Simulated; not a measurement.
**TaMo: what symmetry allows forces and stress to be**

```yaml
crystal:
  lattice:
    - [1.58447, -2.33287, 0.13976]
    - [1.58447, 2.33287, -0.13976]
    - [0.00000, -0.26760, 4.34867]
  atoms:
    - { symbol: Ta, position: [0.48136, 0.48136, 0.50000] }
    - { symbol: Mo, position: [0.01864, 0.01864, 0.00000] }
```

Method: DFT PBE, scalar-relativistic, plane waves, PAW.

Settings: cutoff 420 eV, Γ-centred mesh 14×14×8 on the computed 2-atom cell, Gaussian smearing of 0.10 eV; no spin polarisation.

This distorted cell has space group C2, with 2 operations.

Task: Without a calculation: in which directions can each atom feel a force?

Result: A force must be left unchanged by every operation that keeps its atom in place, so it lies in the space that those operations leave fixed. Atoms that the group maps onto each other feel forces of one size.
| atom | site symmetry | operations at the site | equivalent to atom | allowed force (Cartesian) |
| --- | --- | --- | --- | --- |
| Ta1 | 2 | 2 | 1 | along (1.00, 0.00, 0.00) |
| Mo2 | 2 | 2 | 2 | along (1.00, 0.00, 0.00) |

That leaves 2 independent force components of 6, tied by 1 condition that the forces sum to zero, so 1 remains. A relaxation in this cell that keeps the symmetry moves the atoms in these directions alone.

Task: And the stress tensor?

Result: It must be invariant under the point group, which leaves 4 independent components: xz, xy vanish.

Task: Do the computed values obey this?

Result: Yes. Forces (eV/Å):
```
Ta1  1.023  0.000  0.000
Mo2 -1.023  0.000  0.000
```

Stress (GPa, compression positive, xx yy zz yz xz xy): 15.59 13.52 18.90 12.62 0.00 0.00. The program imposes the same operations on density, forces and stress, so this confirms the analysis and is no independent test of the calculation.

Spin–orbit coupling is left out, which can shift energies with elements as heavy as these.

Timing: the PBE single point behind this (2 atoms in its input) took 12 s of wall time on one thread (processor not recorded). The program was a development build.
